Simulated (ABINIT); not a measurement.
Here is an ABINIT 10.8.3 (patched build) calculation.

The input run.abi:

```
ndtset 7
getwfk -1
scalecart1 3*0.9795861087
scalecart2 3*0.9864848297
scalecart3 3*0.9932883884
scalecart4 3*1.0000000000
scalecart5 3*1.0066227096
scalecart6 3*1.0131594038
scalecart7 3*1.0196128224

pp_dirpath "./"
pseudos "Ta.GGA_PBE-JTH.xml, N.GGA_PBE-JTH.xml"

acell 3*1.0 Angstrom
rprim
     0.0000000000     2.2113230000     2.2113230000
     2.2113230000     0.0000000000     2.2113230000
     2.2113230000     2.2113230000     0.0000000000
ntypat 2
znucl 73 7
natom 2
typat 1 2
xred
     0.5000000000     0.5000000000     0.5000000000
     0.0000000000     0.0000000000     0.0000000000

ecut 31.0
pawecutdg 53.0

kptopt 1
ngkpt 10 10 10
nshiftk 1
shiftk 0.0 0.0 0.0

ixc 11

nband 13
occopt 3
tsmear 0.00183747

nstep 100
tolvrs 1.0e-9

iomode 3
prtwf 1
prtden 0
prteig 0
prtebands 0
enunit 1
```

Potentials or basis: JTH PAW PBE v2.0.

Command:

```bash
$ abinit run.abi > log 2>&1
```

Question: Estimate the pressure derivative of the bulk modulus.

Answer: 4.5.

Question: Predict the bulk modulus.

Answer: 331 GPa.

Energy against volume, from the lowest point:
| volume (Å³/atom) | energy (meV/atom) |
| --- | --- |
| 10.164 | 38.47 |
| 10.381 | 15.10 |
| 10.597 | 2.65 |
| 10.813 | 0.00 |
| 11.030 | 6.11 |
| 11.246 | 20.03 |
| 11.462 | 41.07 |

Caveat: pressures at fixed basis lie under the slope of the energies. The run has no spin-orbit coupling, so splittings on Ta are missing.

The PBE equation of state behind this (2 atoms in its input) took 2.2 min of wall time on one thread of Arm Neoverse V2. The host was shared, so the time is rough.
